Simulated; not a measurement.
Runs of the program on KBr. The structure is cubic, space group Fm-3m (No. 225). The conventional cell has a = 6.600 Å, b = 6.600 Å, c = 6.600 Å, α = 90.00°, β = 90.00°, γ = 90.00°. Br (site symmetry m-3m) is surrounded by 6 K at 3.30 Å. Around K (site symmetry m-3m) lie 6 Br at 3.30 Å.

| task | level | spin | cell | k mesh | points for each segment of the path | gap on the mesh (eV) | pressure (GPa) | relaxed volume (Å³/atom) |
| --- | --- | --- | --- | --- | --- | --- | --- | --- |
| relaxation of cell and atoms | RPBE+D3(BJ) | off | relaxed | 7 × 7 × 7 | - | 5.66 | 0.0 | 27.23 |
| relaxation of cell and atoms | PBEsol+D3(BJ) | off | relaxed | 7 × 7 × 7 | - | 4.50 | 0.0 | 33.03 |
| relaxation of cell and atoms | revPBE+D3(BJ) | off | relaxed | 7 × 7 × 7 | - | 4.71 | 0.0 | 36.16 |
| relaxation of cell and atoms | revPBE+D4 | off | relaxed | 7 × 7 × 7 | - | 4.58 | 0.0 | 37.99 |
| relaxation of cell and atoms | RPBE+D4 | off | relaxed | 7 × 7 × 7 | - | 4.58 | 0.0 | 38.50 |
| relaxation of cell and atoms | PBEsol | off | relaxed | 7 × 7 × 7 | - | 4.34 | 0.0 | 35.11 |
| band structure | LDA | SOC, no magnetisation | as given | 5 × 5 × 5 | 14 | 3.87 | -1.6 | - |
| relaxation of cell and atoms | LDA | off | relaxed | 7 × 7 × 7 | - | (a) | 0.0 | (b) |

Alike in all rows: potentials or basis built-in PAW; cutoff (eV) 420; smearing fermi-dirac 0.05 eV.

Problem. Estimate the missing entries.

Solution. (a) 4.32; (b) 32.39.

Caveats: the PAW data sets come from PBE, with cores solved anew for the run's functional, which leaves a small shift of forces and pressure; odd divisions of the mesh miss points on the zone boundary, where band edges often lie, so the gap on the mesh can be too wide (some runs); the plane-wave basis is chosen anew once the cell has moved, so the energies of steps on either side of that aren't comparable (some runs); the volume moved by over 15 % (some runs); the volume moved by -24 % from the deposited cell, more than functionals usually miss (some runs).

A k mesh can miss the band edges, and rows without SOC leave out spin-orbit coupling on Br.

Runs at the PBE level aren't shown here.

Run times: 8 timed runs behind this (inputs of 2 atoms) took 2.3 to 14 s of wall time each (median 2.7 s), on 2 threads of Arm Neoverse V1. For example: revPBE+D3(BJ) cell relaxation, 2.3 s; PBEsol cell relaxation, 2.4 s; LDA cell relaxation, 2.7 s; PBEsol+D3(BJ) cell relaxation, 2.8 s; RPBE+D3(BJ) cell relaxation, 3.5 s; LDA band structure with spin-orbit coupling, 14 s. Launch command: `dft run input.yaml --threads 2 --pin off --max-ram 5632MiB --backend cpu --events-out ev --progress --plain --runs-dir out`. This isn't a like-for-like benchmark. The hosts were shared with other jobs. The program was a development build.
